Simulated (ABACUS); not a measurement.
# GaAs: equation of state with PBE

The system is GaAs.

```xyz
4
Lattice="3.9936 0.0000 0.0000 -1.9968 3.4586 0.0000 0.0000 0.0000 6.5861" Properties=species:S:1:pos:R:3 pbc="T T T"
As    1.9968    1.1529    5.7564
As    0.0000    2.3057    2.4633
Ga    1.9968    1.1529    3.2929
Ga    0.0000    2.3057    6.5860
```

Measurements of this composition are mostly on another form, of space group No. 216.

| Item | Value |
| --- | --- |
| Program | ABACUS 3.10.1 |
| Task | equation of state |
| Functional | PBE |
| Potentials or basis | unnamed-code NC PBE |
| Cutoff | 1143 eV |
| Density cutoff | 4572 eV |
| Basis | plane waves |
| k mesh | 6 × 6 × 3 |
| Occupations | fermi-dirac, width 0.05 eV |
| Spin | no spin polarisation |
| Radial cutoff of the potentials (pseudo_rcut) | 10 bohr |
| SCF threshold on the density | 1e-08 |
| Max SCF steps | 100 |
| Eigensolver | dav |
| Mixing | broyden |
| Mixing share | 0.7 |
| Symmetry key | 1 |
| Bands | 34 |

```json
{
  "Equilibrium volume": "23.74 Å³/atom",
  "Bulk modulus at fixed shape and positions": "59 GPa",
  "Pressure derivative of the bulk modulus": "5.1 (rough: it moves with the points fitted)"
}
```

Energy against volume, from the lowest point:
```csv
volume (Å³/atom),energy (meV/atom)
21.377,52.62
22.287,17.57
23.197,1.35
24.106,0.00
```

All runs of the series together: 72 s on 4 threads of Intel(R) Xeon(R) Platinum 8488C (Sapphire Rapids) (shared host).

Caveat: the cell was scaled at fixed shape and fractional positions, which overstates the stiffness of a crystal with free parameters, most of all of layers and chains.
